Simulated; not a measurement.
ZnO2H2 (P-3m1) from a database structure, relaxed with r2SCAN+rVV10, was run under altered settings. All numbers are computed, without spin polarisation but where a row says otherwise.

```xyz
5
Lattice="2.7488 -1.5872 0.0394 2.7488 1.5872 0.0394 -0.0646 0.0000 4.5239" Properties=species:S:1:pos:R:3 pbc="T T T"
Zn    2.7488   -1.8160    0.0394
H     3.6366   -0.2288    2.0495
H     1.7964   -0.2288    2.5532
O     3.6504   -0.2288    1.0849
O     1.7826   -0.2288    3.5177
```

The base run's other keys:
```yaml
kpoints:
  mp_grid: { grid: [6, 6, 4] }
hamiltonian:
  xc: hse06
scf:
  occupations: { method: fixed }
  n_extra_bands: 5
```

It takes 14 iterations with 771 plane waves at 420 eV and 47 k points, and leaves a mean stress of +2.13 GPa. The gap over this mesh is 4.558 eV. It ran on 4 threads of Arm Neoverse N1 (shared host).

Outcomes, with energy and stress as changes against the base:
```tsv
setting	outcome	ΔF (meV/atom)	Δ mean stress (GPa)	gap on the mesh (eV)	iterations	wall time
PBE hybrid, exx coeff 0.1, omega 0.3 1/Å	converged	–	+2.9	3.278	13	31 s
PBE hybrid, exx coeff -0.2, omega 0.5 1/Å	refused	–	–	–	–	0.04 s
scf.occupations: gaussian 0.001	converged	0.0	0.0	4.558	14	31 s
```
A dash marks a value that wasn't obtained or can't be compared. Stress is positive in compression. The base took 32 s.

- PBE hybrid, exx coeff 0.1, omega 0.3 1/Å. That is 10 % exact exchange, screened with ω = 0.3 1/Å, against HSE06's 25 % screened at 0.208 1/Å. The mean stress moves by +2.9 GPa and the gap on the mesh by -1.280 eV (to 3.278). Totals of different functionals aren't comparable.
- PBE hybrid, exx coeff -0.2, omega 0.5 1/Å. The program doesn't start. Error: invalid value for `hamiltonian.xc.exx.coeff`: must be finite and in (0, 1]; got -0.2

Within 1 meV an atom, 0.1 GPa and 0.005 eV of the base stay: scf.occupations: gaussian 0.001.

The stress of a hybrid is loosely converged in these runs.

The meshes of the hybrids are coarse, so their gaps aren't converged to the digits shown.
